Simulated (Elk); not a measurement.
**Find the missing element**

Cell vectors (Å):

```
0.0000 2.0140 2.0140
2.0140 0.0000 2.0140
2.0140 2.0140 0.0000
```

```csv
atom,a,b,c
Li,0.0000,0.0000,0.0000
X,0.5000,0.5000,0.5000
```

Theory: PBEsol, all-electron APW+lo in Elk 11.2.3 with local patches, scalar-relativistic. k mesh 12×12×12, Fermi-Dirac smearing of 0.027 eV, RKmax 7.5, momentum cutoff 8 bohr⁻¹.

Directional Compton profiles J(p) of the electrons in bands (cores left out) of a crystal in the impulse approximation, Kohn-Sham momentum density, no correlation correction, a cell; Cartesian axes as in the cell vectors.

```json
{"Directions": "100, 110, 111"}
```

```
momentum (bohr⁻¹)  profile first (bohr)
                0                 3.758
             0.25                 3.624
              0.5                 3.278
             0.75                 2.807
                1                 2.252
             1.25                 1.636
              1.5                 1.104
             1.75                 0.762
                2                 0.557
             2.25                 0.426
              2.5                 0.337
             2.75                 0.267
                3                   0.2
             3.25                 0.144
              3.5                 0.106
             3.75                 0.083
                4                 0.068
```

**Question.** All X atoms are one element. Which one was computed?

**Answer.** F; the crystal is LiF (Fm-3m).

Caveats: this read-out of Elk was held against a second program or published values on a few crystals only.

The Elk run behind this (2 atoms in its input, one SCF iteration) took 1.7 min on one thread of AMD EPYC 7R43 (Zen 3). The command was `OMP_NUM_THREADS=1 elk`. The host was shared with other jobs.
